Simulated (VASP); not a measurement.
# SrH2O2 (Pnma) in VASP: further runs, part 2 of 2

VASP 6.6.1. The steps go on from the part before.

## Step 3: Electric field gradients, r2SCAN

POSCAR reads:

```
SrH2O2
1.0
    9.8383944900      0.0000000000      0.0000000000
    0.0000000000      3.9129556800      0.0000000000
    0.0000000000      0.0000000000      6.0105667700
Sr H O
4 8 8
Direct
    0.3404774400      0.7500000000      0.6024255800
    0.6595225600      0.2500000000      0.3975744200
    0.1595225600      0.2500000000      0.1024255800
    0.8404774400      0.7500000000      0.8975744200
    0.0264680400      0.7500000000      0.3712567000
    0.9735319600      0.2500000000      0.6287433000
    0.4735319600      0.2500000000      0.8712567000
    0.5264680400      0.7500000000      0.1287433000
    0.4079263200      0.2500000000      0.1849316900
    0.5920736800      0.7500000000      0.8150683100
    0.0920736800      0.7500000000      0.6849316900
    0.9079263200      0.2500000000      0.3150683100
    0.6248086700      0.7500000000      0.1269216400
    0.3751913300      0.2500000000      0.8730783600
    0.8751913300      0.2500000000      0.6269216400
    0.1248086700      0.7500000000      0.3730783600
    0.3936538900      0.2500000000      0.3457250600
    0.6063461100      0.7500000000      0.6542749400
    0.1063461100      0.7500000000      0.8457250600
    0.8936538900      0.2500000000      0.1542749400
```

INCAR.step1 reads:

```
ALGO = Normal
EDIFF = 1E-4
ENCUT = 520
GGA = PE
ISMEAR = -1
LASPH = True
LCHARG = False
LREAL = Auto
LWAVE = True
NBANDS = 64
NELM = 60
PREC = Accurate
SIGMA = 0.02
```

INCAR.step2 reads:

```
ALGO = Normal
EDIFF = 1E-8
ENCUT = 520
ISIF = 2
ISMEAR = -1
ISTART = 1
LASPH = True
LCHARG = False
LEFG = True
LMIXTAU = True
LREAL = Auto
LWAVE = False
METAGGA = R2SCAN
NBANDS = 64
NELM = 60
PREC = Accurate
SIGMA = 0.02
```

KPOINTS reads:

```
k-points
0
Gamma
  2 5 4
```

Potentials or basis: VASP PAW PBE potentials, release 64 (Sr_sv, H, O).

The run is started by

```sh
$ cat potpaw_PBE.64/Sr_sv/POTCAR potpaw_PBE.64/H/POTCAR potpaw_PBE.64/O/POTCAR > POTCAR
$ cp INCAR.step1 INCAR
$ mpirun -np 1 vasp_std > vasp.out
$ cp INCAR.step2 INCAR
$ mpirun -np 1 vasp_std > vasp.out
```

OUTCAR:

```text
EDIFF = 1E-8
   ENCUT = 520
   ISIF = 2
   ISMEAR = -1
   ISTART = 1
   LASPH = True
   LREAL = Auto
   METAGGA = R2SCAN
   NELM = 60
   PREC = Accurate

 ion  position               nearest neighbor table
   1  0.340  0.750  0.602-  11 2.49  16 2.53  17 2.55  17 2.55  14 2.57  14 2.57  18 2.63  19 2.73
                            10 2.79   7 2.86   7 2.86   2 3.90   2 3.90   3 4.00   3 4.00   3 4.00
   2  0.660  0.250  0.398-  12 2.49  15 2.53  18 2.55  18 2.55  13 2.57  13 2.57  17 2.63  20 2.73
                             9 2.79   8 2.86   8 2.86   1 3.90   1 3.90   4 4.00   4 4.00   4 4.00
   3  0.160  0.250  0.102-   9 2.49  14 2.53  19 2.55  19 2.55  16 2.57  16 2.57  20 2.63  17 2.73
                            12 2.79   5 2.86   5 2.86   4 3.90   4 3.90   1 4.00   1 4.00   1 4.00
   4  0.840  0.750  0.898-  10 2.49  13 2.53  20 2.55  20 2.55  15 2.57  15 2.57  19 2.63  18 2.73
                            11 2.79   6 2.86   6 2.86   3 3.90   3 3.90   2 4.00   2 4.00   2 4.00
   5  0.026  0.750  0.371-  16 0.97   3 2.86   3 2.86
   6  0.974  0.250  0.629-  15 0.97   4 2.86   4 2.86
   7  0.474  0.250  0.871-  14 0.97   1 2.86   1 2.86
   8  0.526  0.750  0.129-  13 0.97   2 2.86   2 2.86
   9  0.408  0.250  0.185-  17 0.98   3 2.49   2 2.79
  10  0.592  0.750  0.815-  18 0.98   4 2.49   1 2.79
  11  0.092  0.750  0.685-  19 0.98   1 2.49   4 2.79
  12  0.908  0.250  0.315-  20 0.98   2 2.49   3 2.79
  13  0.625  0.750  0.127-   8 0.97   4 2.53   2 2.57   2 2.57
  14  0.375  0.250  0.873-   7 0.97   3 2.53   1 2.57   1 2.57
  15  0.875  0.250  0.627-   6 0.97   2 2.53   4 2.57   4 2.57
  16  0.125  0.750  0.373-   5 0.97   1 2.53   3 2.57   3 2.57
  17  0.394  0.250  0.346-   9 0.98   1 2.55   1 2.55   2 2.63   3 2.73
  18  0.606  0.750  0.654-  10 0.98   2 2.55   2 2.55   1 2.63   4 2.73
  19  0.106  0.750  0.846-  11 0.98   3 2.55   3 2.55   4 2.63   1 2.73
  20  0.894  0.250  0.154-  12 0.98   4 2.55   4 2.55   3 2.63   2 2.73

  LATTYP: Found a simple orthorhombic cell.
 ALAT       =     3.9129556800
 B/A-ratio  =     1.5360681954
 C/A-ratio  =     2.5143127841

  Lattice vectors:

 A1 = (   0.0000000000,   3.9129556800,   0.0000000000)
 A2 = (   0.0000000000,   0.0000000000,   6.0105667700)
 A3 = (   9.8383944900,   0.0000000000,   0.0000000000)

[... 1369 lines left out ...]
      3.34975      2.93472      3.62092        -0.013346      0.000000      0.001223
      6.48864      0.97824      2.38965         0.013346     -0.000000     -0.001223
      1.56945      0.97824      0.61564         0.013346     -0.000000      0.001223
      8.26895      2.93472      5.39493        -0.013346     -0.000000     -0.001223
      0.26040      2.93472      2.23146        -0.001550      0.000000      0.006308
      9.57799      0.97824      3.77910         0.001550     -0.000000     -0.006308
[... 12 lines left out ...]
      1.04627      2.93472      5.08329        -0.003627     -0.000000      0.007869
      8.79212      0.97824      0.92728         0.003627     -0.000000     -0.007869
 -----------------------------------------------------------------------------------
    total drift:                                0.000000      0.000000      0.000000

  FREE ENERGIE OF THE ION-ELECTRON SYSTEM (eV)
  ---------------------------------------------------
  free  energy   TOTEN  =      -175.3065348528 eV

  energy  without entropy=     -175.3065348528  energy(sigma->0) =     -175.30653485

 Electric field gradients (V/A^2)
---------------------------------------------------------------------
 ion       V_xx      V_yy      V_zz      V_xy      V_xz      V_yz
---------------------------------------------------------------------
   1      16.056   -14.337    -1.719    -0.000   -11.132    -0.000
   2      16.056   -14.337    -1.719    -0.000   -11.132    -0.000
   3      16.056   -14.337    -1.719    -0.000    11.132    -0.000
   4      16.056   -14.337    -1.719    -0.000    11.132     0.000
   5      44.456   -22.469   -21.987     0.000     0.720    -0.000
   6      44.456   -22.469   -21.987     0.000     0.720     0.000
[... 12 lines left out ...]
  19     -51.543   -57.829   109.373     0.000    26.292    -0.000
  20     -51.543   -57.829   109.373    -0.000    26.292    -0.000
---------------------------------------------------------------------

 Electric field gradients after diagonalization (V/A^2)
 (convention: |V_zz| > |V_xx| > |V_yy|)
----------------------------------------------------------------------
 ion       V_xx      V_yy      V_zz     asymmetry (V_yy - V_xx)/ V_zz
----------------------------------------------------------------------
   1     -14.337    -7.077    21.413       0.339
   2     -14.337    -7.077    21.413       0.339
   3     -14.337    -7.077    21.413       0.339
   4     -14.337    -7.077    21.413       0.339
   5     -22.469   -21.995    44.464       0.011
   6     -22.469   -21.995    44.464       0.011
[... 12 lines left out ...]
  19     -57.829   -55.730   113.559       0.018
  20     -57.829   -55.730   113.559       0.018
----------------------------------------------------------------------

           NMR quadrupolar parameters

 Cq : quadrupolar parameter    Cq=e*Q*V_zz/h
 eta: asymmetry parameters     (V_yy - V_xx)/ V_zz
 Q  : nuclear electric quadrupole moment in mb (millibarn)
----------------------------------------------------------------------
 ion       Cq(MHz)       eta       Q (mb)
----------------------------------------------------------------------
   1       0.052       0.339       1.000
   2       0.052       0.339       1.000
   3       0.052       0.339       1.000
   4       0.052       0.339       1.000
   5       0.108       0.011       1.000
   6       0.108       0.011       1.000
[... 12 lines left out ...]
  19       0.275       0.018       1.000
  20       0.275       0.018       1.000
----------------------------------------------------------------------
```

OSZICAR.step1:

```text
N       E                     dE             d eps       ncg     rms          rms(c)
DAV:   1     0.635127250062E+03    0.63513E+03   -0.49740E+04  2304   0.142E+03
DAV:   2    -0.691592139579E+02   -0.70429E+03   -0.67569E+03  2816   0.337E+02
DAV:   3    -0.123062771912E+03   -0.53904E+02   -0.53627E+02  3080   0.886E+01
DAV:   4    -0.125134329218E+03   -0.20716E+01   -0.20681E+01  3528   0.147E+01
DAV:   5    -0.125222619947E+03   -0.88291E-01   -0.88282E-01  3056   0.229E+00    0.348E+01
DAV:   6    -0.110121292511E+03    0.15101E+02   -0.69872E+01  2680   0.279E+01    0.319E+01
DAV:   7    -0.110142991853E+03   -0.21699E-01   -0.34323E+00  2968   0.648E+00    0.193E+01
DAV:   8    -0.110030091886E+03    0.11290E+00   -0.81776E-01  2720   0.431E+00    0.250E+00
DAV:   9    -0.110014086176E+03    0.16006E-01   -0.18179E-01  2872   0.154E+00    0.682E-01
DAV:  10    -0.110025718733E+03   -0.11633E-01   -0.16309E-02  2904   0.520E-01    0.171E-01
DAV:  11    -0.110027986918E+03   -0.22682E-02   -0.31000E-03  2768   0.219E-01    0.122E-01
DAV:  12    -0.110028581889E+03   -0.59497E-03   -0.13492E-03  2904   0.164E-01    0.684E-02
DAV:  13    -0.110028643087E+03   -0.61197E-04   -0.11600E-04  1880   0.575E-02
   1 F= -.11002864E+03 E0= -.11002864E+03  d E =-.336773E-10
```

Wall time 18 min (1 thread of Intel Xeon Platinum 8488C (Sapphire Rapids), shared host); peak memory 0.45 GiB.

What came out:

```yaml
Free_energy: -175.3065 eV
Pressure: 0.1 GPa
Largest_force: 0.013 eV/Å
Band_gap_on_the_k_mesh: 4.77 eV, indirect (least direct gap 4.95 eV)
```

Forces in eV/Å, atoms in the order of the input:
```
Sr  -0.013  0.000  0.001
Sr   0.013  0.000 -0.001
Sr   0.013  0.000  0.001
Sr  -0.013  0.000 -0.001
H   -0.002  0.000  0.006
H    0.002  0.000 -0.006
H    0.002  0.000  0.006
H   -0.002  0.000 -0.006
H    0.005  0.000  0.002
H   -0.005  0.000 -0.002
H   -0.005  0.000  0.002
H    0.005  0.000 -0.002
O    0.004  0.000 -0.003
O   -0.004  0.000  0.003
O   -0.004  0.000 -0.003
O    0.004  0.000  0.003
O    0.004  0.000  0.008
O   -0.004  0.000 -0.008
O   -0.004  0.000  0.008
O    0.004  0.000 -0.008
```

Stress tensor (GPa, compression positive):
```
0.03 0.00 0.00
0.00 0.05 0.00
0.00 0.00 0.13
```

Levels at points of the mesh, in eV from the valence-band top:
```tsv
k point	band 45	band 46	band 47	band 48	band 49	band 50	band 51	band 52
(0.00, 0.00, 0.00)	-0.41	-0.33	-0.27	-0.18	4.77	6.20	6.31	7.14
(0.50, 0.00, 0.00)	-0.37	-0.37	-0.22	-0.22	5.45	5.45	6.52	6.52
(0.00, 0.00, 0.50)	-0.39	-0.39	0.00	0.00	6.20	6.20	7.11	7.11
(0.50, 0.00, 0.50)	-0.38	-0.38	-0.01	-0.01	6.32	6.32	7.06	7.06
```

Electric field gradients, principal values (V/Å²):
| atom | Vxx | Vyy | Vzz |
| --- | --- | --- | --- |
| 1 Sr | -7.077 | -14.337 | 21.413 |
| 2 Sr | -7.077 | -14.337 | 21.413 |
| 3 Sr | -7.077 | -14.337 | 21.413 |
| 4 Sr | -7.077 | -14.337 | 21.413 |
| 5 H | -21.995 | -22.469 | 44.464 |
| 6 H | -21.995 | -22.469 | 44.464 |
| 7 H | -21.995 | -22.469 | 44.464 |
| 8 H | -21.995 | -22.469 | 44.464 |
| 9 H | -17.551 | -20.138 | 37.688 |
| 10 H | -17.551 | -20.138 | 37.688 |
| 11 H | -17.551 | -20.138 | 37.688 |
| 12 H | -17.551 | -20.138 | 37.688 |
| 13 O | -63.519 | -71.235 | 134.754 |
| 14 O | -63.519 | -71.235 | 134.754 |
| 15 O | -63.519 | -71.235 | 134.754 |
| 16 O | -63.519 | -71.235 | 134.754 |
| 17 O | -55.730 | -57.829 | 113.559 |
| 18 O | -55.730 | -57.829 | 113.559 |
| 19 O | -55.730 | -57.829 | 113.559 |
| 20 O | -55.730 | -57.829 | 113.559 |

Caveat: the PAW data sets were made with another functional, which shifts forces and pressure a little; an odd mesh through Γ misses points on the zone boundary, where band edges often lie.

## Step 4: Electric field gradients, PBE

INCAR reads:

```
PREC = Accurate
ENCUT = 520
EDIFF = 1E-8
ISMEAR = -1
SIGMA = 0.02
LREAL = Auto
LASPH = True
NELM = 80
ALGO = Normal
ISIF = 2
LWAVE = False
LCHARG = False
GGA = PE
LEFG = True
NBANDS = 64
```

KPOINTS reads:

```
Automatic mesh
0
Gamma
  2 5 4
```

POSCAR is that of step 3.

Potentials or basis: VASP PAW PBE potentials, release 64 (Sr_sv, H, O).

The run is started by

```sh
$ cat potpaw_PBE.64/Sr_sv/POTCAR potpaw_PBE.64/H/POTCAR potpaw_PBE.64/O/POTCAR > POTCAR
$ mpirun -np 1 vasp_std > vasp.out
```

OUTCAR:

```text
PREC = Accurate
   ENCUT = 520
   EDIFF = 1E-8
   ISMEAR = -1
   LREAL = Auto
   LASPH = True
   NELM = 80
   ISIF = 2
   GGA = PE

 ion  position               nearest neighbor table
   1  0.340  0.750  0.602-  11 2.49  16 2.53  17 2.55  17 2.55  14 2.57  14 2.57  18 2.63  19 2.73
                            10 2.79   7 2.86   7 2.86   2 3.90   2 3.90   3 4.00   3 4.00   3 4.00
   2  0.660  0.250  0.398-  12 2.49  15 2.53  18 2.55  18 2.55  13 2.57  13 2.57  17 2.63  20 2.73
                             9 2.79   8 2.86   8 2.86   1 3.90   1 3.90   4 4.00   4 4.00   4 4.00
   3  0.160  0.250  0.102-   9 2.49  14 2.53  19 2.55  19 2.55  16 2.57  16 2.57  20 2.63  17 2.73
                            12 2.79   5 2.86   5 2.86   4 3.90   4 3.90   1 4.00   1 4.00   1 4.00
   4  0.840  0.750  0.898-  10 2.49  13 2.53  20 2.55  20 2.55  15 2.57  15 2.57  19 2.63  18 2.73
                            11 2.79   6 2.86   6 2.86   3 3.90   3 3.90   2 4.00   2 4.00   2 4.00
   5  0.026  0.750  0.371-  16 0.97   3 2.86   3 2.86
   6  0.974  0.250  0.629-  15 0.97   4 2.86   4 2.86
   7  0.474  0.250  0.871-  14 0.97   1 2.86   1 2.86
   8  0.526  0.750  0.129-  13 0.97   2 2.86   2 2.86
   9  0.408  0.250  0.185-  17 0.98   3 2.49   2 2.79
  10  0.592  0.750  0.815-  18 0.98   4 2.49   1 2.79
  11  0.092  0.750  0.685-  19 0.98   1 2.49   4 2.79
  12  0.908  0.250  0.315-  20 0.98   2 2.49   3 2.79
  13  0.625  0.750  0.127-   8 0.97   4 2.53   2 2.57   2 2.57
  14  0.375  0.250  0.873-   7 0.97   3 2.53   1 2.57   1 2.57
  15  0.875  0.250  0.627-   6 0.97   2 2.53   4 2.57   4 2.57
  16  0.125  0.750  0.373-   5 0.97   1 2.53   3 2.57   3 2.57
[... 1418 lines left out ...]
   1      15.918   -14.082    -1.836    -0.000   -10.862    -0.000
   2      15.918   -14.082    -1.836    -0.000   -10.862    -0.000
   3      15.918   -14.082    -1.836    -0.000    10.862    -0.000
   4      15.918   -14.082    -1.836    -0.000    10.862     0.000
   5      44.744   -22.620   -22.124     0.000     0.704    -0.000
   6      44.744   -22.620   -22.124     0.000     0.704     0.000
[... 12 lines left out ...]
  19     -49.224   -56.511   105.735     0.000    24.889     0.000
  20     -49.224   -56.511   105.735    -0.000    24.889    -0.000
---------------------------------------------------------------------

 Electric field gradients after diagonalization (V/A^2)
 (convention: |V_zz| > |V_xx| > |V_yy|)
----------------------------------------------------------------------
 ion       V_xx      V_yy      V_zz     asymmetry (V_yy - V_xx)/ V_zz
----------------------------------------------------------------------
   1     -14.082    -6.987    21.069       0.337
   2     -14.082    -6.987    21.069       0.337
   3     -14.082    -6.987    21.069       0.337
   4     -14.082    -6.987    21.069       0.337
   5     -22.620   -22.131    44.752       0.011
   6     -22.620   -22.131    44.752       0.011
[... 12 lines left out ...]
  19     -56.511   -53.124   109.634       0.031
  20     -56.511   -53.124   109.634       0.031
----------------------------------------------------------------------

           NMR quadrupolar parameters

 Cq : quadrupolar parameter    Cq=e*Q*V_zz/h
 eta: asymmetry parameters     (V_yy - V_xx)/ V_zz
 Q  : nuclear electric quadrupole moment in mb (millibarn)
----------------------------------------------------------------------
 ion       Cq(MHz)       eta       Q (mb)
----------------------------------------------------------------------
   1       0.051       0.337       1.000
   2       0.051       0.337       1.000
   3       0.051       0.337       1.000
   4       0.051       0.337       1.000
   5       0.108       0.011       1.000
   6       0.108       0.011       1.000
[... 12 lines left out ...]
  19       0.265       0.031       1.000
  20       0.265       0.031       1.000
----------------------------------------------------------------------
```

Wall time 11 min (1 thread of Intel Xeon Platinum 8488C (Sapphire Rapids), shared host); peak memory 0.42 GiB.

What came out:

- Free energy: -110.0287 eV
- Pressure: 2.5 GPa
- Largest force: 0.414 eV/Å
- Band gap on the k mesh: 4.22 eV, indirect (least direct gap 4.39 eV)

Forces in eV/Å, atoms in the order of the input:
```
Sr  -0.011  0.000 -0.011
Sr   0.011  0.000  0.011
Sr   0.011  0.000 -0.011
Sr  -0.011  0.000  0.011
H   -0.334  0.000  0.012
H    0.334  0.000 -0.012
H    0.334  0.000  0.012
H   -0.334  0.000 -0.012
H    0.045  0.000 -0.411
H   -0.045  0.000  0.411
H   -0.045  0.000 -0.411
H    0.045  0.000  0.411
O    0.329  0.000 -0.011
O   -0.329  0.000  0.011
O   -0.329  0.000 -0.011
O    0.329  0.000  0.011
O   -0.049  0.000  0.406
O    0.049  0.000 -0.406
O    0.049  0.000  0.406
O   -0.049  0.000 -0.406
```

Levels at points of the mesh, in eV from the valence-band top:
| k point | band 44 | band 45 | band 46 | band 47 | band 48 | band 49 | band 50 | band 51 | band 52 | band 53 |
| --- | --- | --- | --- | --- | --- | --- | --- | --- | --- | --- |
| (0.00, 0.00, 0.00) | -0.45 | -0.42 | -0.35 | -0.26 | -0.17 | 4.22 | 5.73 | 5.74 | 6.59 | 6.83 |
| (0.50, 0.00, 0.00) | -0.43 | -0.39 | -0.39 | -0.22 | -0.22 | 4.89 | 4.89 | 6.03 | 6.03 | 7.36 |
| (0.00, 0.00, 0.50) | -0.44 | -0.39 | -0.39 | 0.00 | 0.00 | 5.66 | 5.66 | 6.58 | 6.58 | 7.20 |
| (0.50, 0.00, 0.50) | -0.48 | -0.38 | -0.38 | -0.01 | -0.01 | 5.78 | 5.78 | 6.52 | 6.52 | 7.12 |

Electric field gradients, principal values (V/Å²):
```csv
atom,Vxx,Vyy,Vzz
1 Sr,-6.987,-14.082,21.069
2 Sr,-6.987,-14.082,21.069
3 Sr,-6.987,-14.082,21.069
4 Sr,-6.987,-14.082,21.069
5 H,-22.131,-22.620,44.752
6 H,-22.131,-22.620,44.752
7 H,-22.131,-22.620,44.752
8 H,-22.131,-22.620,44.752
9 H,-17.878,-20.338,38.216
10 H,-17.878,-20.338,38.216
11 H,-17.878,-20.338,38.216
12 H,-17.878,-20.338,38.216
13 O,-59.561,-69.798,129.359
14 O,-59.561,-69.798,129.359
15 O,-59.561,-69.798,129.359
16 O,-59.561,-69.798,129.359
17 O,-53.124,-56.511,109.634
18 O,-53.124,-56.511,109.634
19 O,-53.124,-56.511,109.634
20 O,-53.124,-56.511,109.634
```

Caveat: an odd mesh through Γ misses points on the zone boundary, where band edges often lie.
